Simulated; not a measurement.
Runs of the program on K. It takes space group Im-3m (No. 229, cubic). The conventional cell has a = 5.395 Å, b = 5.395 Å, c = 5.395 Å, α = 90.00°, β = 90.00°, γ = 90.00°.

```tsv
task	level	potentials or basis	spin	fixed moment (μB)	cell	k mesh	cutoff (eV)	smearing	phonon path	scf algorithm	crystal symmetry	relax f tol	relax max displacement	basis error allowed	other keys	gap on the mesh (eV)	pressure (GPa)	moment (μB)	relaxed volume (Å³/atom)
single point	BLYP+D3(BJ)	all-electron LAPW, scalar-relativistic	off	-	cell strained at random	7 × 7 × 7	57	fermi-dirac 0.05 eV	-	density_mixing	detect False	-	-	0.001 eV/atom	scf.algorithm = density_mixing; crystal.symmetry = detect False	none	-0.7	-	-
relaxation of cell and atoms	PBEsol+D4	all-electron PAW datasets made for the crystal	collinear, ferromagnetic start	-	relaxed from: cell strained at random	7 × 7 × 7	-	methfessel-paxton 0.05 eV	-	-	-	0.1	0.1	-	scf.occupations.method = methfessel_paxton; …	none	0.0	0.00	70.09
density of states	PBE-LYP	all-electron PAW datasets made for the crystal	collinear, random start	-	as given	7 × 7 × 7	180	methfessel-paxton 0.1 eV	-	-	-	-	-	-	scf.n_extra_bands = 1	none	-0.2	0.00	-
relaxation of cell and atoms	B88-PBE	all-electron LAPW, scalar-relativistic	collinear, ferromagnetic start, moments held on the sites	-	relaxed	7 × 7 × 7	-	gaussian 0.1 eV	-	-	-	-	-	0.002 eV/atom	-	-	-	0.78	58.31
projected density of states	r2SCAN-PBE	all-electron LAPW, scalar-relativistic	off	-	cell strained at random	7 × 7 × 7	54	gaussian 0.025 eV	-	-	-	-	-	0.001 eV/atom	scf.lower_state_search = off	-	0.1	-	-
elastic constants	RPBE-LYP	all-electron LAPW, point nuclei	collinear, ferromagnetic start	-	as given	5 × 5 × 5	105	gaussian 0.05 eV	-	-	-	-	-	0.0005 eV/atom	hamiltonian.pseudopotentials.lapw.muffin_tin_radii = 1.869	none	0.0	(a)	-
```

Q: Estimate the missing entries.

A: (a) 0.12.

Caveats: pairwise dispersion overbinds metals, which lowers pressure and volume (some runs); the program listed the state as in doubt (some runs); the starting moments weren't kept (some runs); the program warned that the printed levels may be off, so bands, gaps and densities of states are rough (some runs); the volume moved by over 15 % (some runs); the SCF stop doesn't bound the stress (some runs); each atom's moment is held at its typed value, so this isn't a free magnetic state (some runs).

A gap of «none» marks a metal or a gap under the smearing width.

Time and hardware: 6 timed runs behind this took 3.1 s to 2.8 min of wall time each (median 9.1 s), on one thread of Intel Xeon Platinum 8259CL (Skylake/Cascade Lake) or Intel Xeon Platinum 8488C (Sapphire Rapids). Of these: BLYP+D3(BJ) single point, 6.2 s; RPBE-LYP elastic-constant run, 12 s; B88-PBE cell relaxation, 15 s; PBEsol+D4 cell relaxation, 2.8 min. Launch command: `dft run input.yaml --threads 1 --pin off --max-ram 2560MiB --backend cpu --events-out ev --progress --plain --runs-dir out`. This isn't a like-for-like benchmark. The hosts were shared with other jobs. The program was a development build.
